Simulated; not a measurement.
## Sr₂SiS₄, one structure, two calculations

Cell: a Materials Project structure (computed, not necessarily an observed phase).

```cif
data_Sr2SiS4
_symmetry_space_group_name_H-M 'P2_1/m'
_symmetry_Int_Tables_number 11
_cell_length_a 6.6087
_cell_length_b 6.6595
_cell_length_c 8.2623
_cell_angle_alpha 90.000
_cell_angle_beta 108.216
_cell_angle_gamma 90.000
loop_
_atom_site_label
_atom_site_type_symbol
_atom_site_symmetry_multiplicity
_atom_site_Wyckoff_symbol
_atom_site_fract_x
_atom_site_fract_y
_atom_site_fract_z
Sr1 Sr 2 e 0.2837 0.7500 0.9518
Sr3 Sr 2 e 0.2248 0.7500 0.4293
Si Si 2 e 0.7213 0.7500 0.7968
S7 S 2 e 0.8865 0.7500 0.0616
S9 S 2 e 0.9169 0.7500 0.6357
S11 S 4 f 0.5104 0.5020 0.7372
```

One atom of each set is listed.

First run. The numbers come from a DFT calculation (PBE, plane waves and PAW, scalar-relativistic, 420 eV cutoff, Γ-centred 5×4×4 k-points, Fermi–Dirac smearing 0.02 eV).

```tsv
site	V_zz (10²¹ V/m²)	η
Sr1	-4.11	0.60
Sr3	-2.22	0.74
Si	0.36	0.23
S7	10.64	0.13
S9	10.39	0.30
S11	8.62	0.08
```

Second run. The same atoms and settings, except that the functional is PBEsol.

Q: What does the second run give?

A: 

| site | V_zz | η | change of V_zz |
| --- | --- | --- | --- |
| Sr1 | -4.00 | 0.57 | +0.11 |
| Sr3 | -2.11 | 0.79 | +0.11 |
| Si | 0.35 | 0.22 | -0.01 |
| S7 | 10.22 | 0.13 | -0.42 |
| S9 | 10.00 | 0.32 | -0.39 |
| S11 | 8.26 | 0.08 | -0.36 |

The largest change of V_zz is on S7, from 10.64 to 10.22. In per cent, |V_zz| changes by -5 to -3 on Sr, -4 on S (all sites that start above 0.5).

Without spin–orbit coupling (the program notes it for Sr) the gradients can shift by some per cent, and by up to a factor of two, as the program warns.

Timing: of two timed runs behind this (inputs of 14 atoms), the shorter took 68 s of wall time and the longer 76 s, on one thread of Arm Neoverse V2. Launch command: `dft run input.yaml --threads 1 --pin off --max-ram 2560MiB --backend cpu --events-out ev --progress --plain --runs-dir out`. The hosts were shared, and the program was a development build.
